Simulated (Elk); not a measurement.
Files that Elk wrote for TiCl2, in atomic units. Theory: Elk 11.2.3 with local patches, DFT, PBE, all-electron APW+lo, Dirac cores, scalar-relativistic bands.

```xyz
3
Lattice="3.5610 0.0000 0.0000 -1.7805 3.0839 0.0000 0.0000 0.0000 5.8750" Properties=species:S:1:pos:R:3 pbc="T T T"
Ti    0.0000    0.0000    0.0000
Cl    0.0000    2.0559    1.4688
Cl    1.7805    1.0280    4.4062
```

The cell comes from COD entry 9009121, which wasn't checked; take it as a given geometry. Its inner coordinates are ideal values, not refined ones.

Sampling and basis: a Γ-centred 9×9×5 k mesh, Fermi–Dirac smearing of 0.0544 eV, R·Kmax = 8 on the mean sphere radius, lmax = 10, no spin polarisation; Elk's stock basis has no local orbital for empty d or f shells, so empty levels can lie too high; no run of a second program bears this one out, and levels, gaps and moments can depend on Elk's basis and start.

LINENGY.OUT

```
Species : 1 (Ti), atom : 1
 APW functions :
  l = 0, energy derivative = 0 :   0.1500000000    
  l = 1, energy derivative = 0 :   0.1500000000    
  l = 2, energy derivative = 0 :   0.1500000000    
  l = 3, energy derivative = 0 :   0.1500000000    
  l = 4, energy derivative = 0 :   0.1500000000    
  l = 5, energy derivative = 0 :   0.1500000000    
  l = 6, energy derivative = 0 :   0.1500000000    
  l = 7, energy derivative = 0 :   0.1500000000    
  l = 8, energy derivative = 0 :   0.1500000000    
  l = 9, energy derivative = 0 :   0.1500000000    
  l = 10, energy derivative = 0 :   0.1500000000    
 local-orbital functions :
  l.o. = 1, l = 0, energy derivative = 0 :   0.1500000000    
  l.o. = 1, l = 0, energy derivative = 1 :   0.1500000000    
  l.o. = 2, l = 1, energy derivative = 0 :   0.1500000000    
  l.o. = 2, l = 1, energy derivative = 1 :   0.1500000000    
  l.o. = 3, l = 2, energy derivative = 0 :   0.1500000000    
  l.o. = 3, l = 2, energy derivative = 1 :   0.1500000000    
  l.o. = 4, l = 0, energy derivative = 0 :   0.1500000000    
  l.o. = 4, l = 0, energy derivative = 0 :   -1.914484579    
  l.o. = 5, l = 1, energy derivative = 0 :   0.1500000000    
  l.o. = 5, l = 1, energy derivative = 0 :   -1.037706562    
  l.o. = 6, l = 2, energy derivative = 0 :   0.1500000000    
  l.o. = 6, l = 2, energy derivative = 1 :   0.1500000000    
  l.o. = 6, l = 2, energy derivative = 2 :   0.1500000000    
Species : 2 (Cl), atom : 1
 APW functions :
  l = 0, energy derivative = 0 :   0.1500000000    
  l = 1, energy derivative = 0 :   0.1500000000    
  l = 2, energy derivative = 0 :   0.1500000000    
  l = 3, energy derivative = 0 :   0.1500000000    
  l = 4, energy derivative = 0 :   0.1500000000    
  l = 5, energy derivative = 0 :   0.1500000000    
  l = 6, energy derivative = 0 :   0.1500000000    
  l = 7, energy derivative = 0 :   0.1500000000    
  l = 8, energy derivative = 0 :   0.1500000000    
  l = 9, energy derivative = 0 :   0.1500000000    
  l = 10, energy derivative = 0 :   0.1500000000    
 local-orbital functions :
  l.o. = 1, l = 0, energy derivative = 0 :   0.1500000000    
  l.o. = 1, l = 0, energy derivative = 1 :   0.1500000000    
  l.o. = 2, l = 1, energy derivative = 0 :   0.1500000000    
  l.o. = 2, l = 1, energy derivative = 1 :   0.1500000000    
  l.o. = 3, l = 0, energy derivative = 0 :   0.1500000000    
  l.o. = 3, l = 0, energy derivative = 0 :  -0.2660343337    
Species : 2 (Cl), atom : 2
 APW functions :
  l = 0, energy derivative = 0 :   0.1500000000    
  l = 1, energy derivative = 0 :   0.1500000000    
  l = 2, energy derivative = 0 :   0.1500000000    
  l = 3, energy derivative = 0 :   0.1500000000    
  l = 4, energy derivative = 0 :   0.1500000000    
  l = 5, energy derivative = 0 :   0.1500000000    
  l = 6, energy derivative = 0 :   0.1500000000    
  l = 7, energy derivative = 0 :   0.1500000000    
  l = 8, energy derivative = 0 :   0.1500000000    
  l = 9, energy derivative = 0 :   0.1500000000    
  l = 10, energy derivative = 0 :   0.1500000000    
 local-orbital functions :
  l.o. = 1, l = 0, energy derivative = 0 :   0.1500000000    
  l.o. = 1, l = 0, energy derivative = 1 :   0.1500000000    
  l.o. = 2, l = 1, energy derivative = 0 :   0.1500000000    
  l.o. = 2, l = 1, energy derivative = 1 :   0.1500000000    
  l.o. = 3, l = 0, energy derivative = 0 :   0.1500000000    
  l.o. = 3, l = 0, energy derivative = 0 :  -0.2660343337
```

EVALCORE.OUT

```
Species :    1 (Ti), atom :    1
 n =  1, l =  0, k =  1 :   -178.5184802    
 n =  2, l =  0, k =  1 :   -19.34391605    
 n =  2, l =  1, k =  1 :   -16.08000664    
 n =  2, l =  1, k =  2 :   -15.86784407    
Species :    2 (Cl), atom :    1
 n =  1, l =  0, k =  1 :   -100.7271695    
 n =  2, l =  0, k =  1 :   -8.915615574    
 n =  2, l =  1, k =  1 :   -6.712708232    
 n =  2, l =  1, k =  2 :   -6.650358858    
Species :    2 (Cl), atom :    2
 n =  1, l =  0, k =  1 :   -100.7271695    
 n =  2, l =  0, k =  1 :   -8.915615574    
 n =  2, l =  1, k =  1 :   -6.712708232    
 n =  2, l =  1, k =  2 :   -6.650358858
```

(1) The reference level, the Fermi level, lies at 0.21138 Ha. How far below it, in eV, is the 1s level of the first atom?

Results:

(1) 4863.5 eV.

Run time: the Elk run behind this (3 atoms in its input) took 84 s (wall time) on one thread (processor not recorded). Command: `OMP_NUM_THREADS=1 elk`.
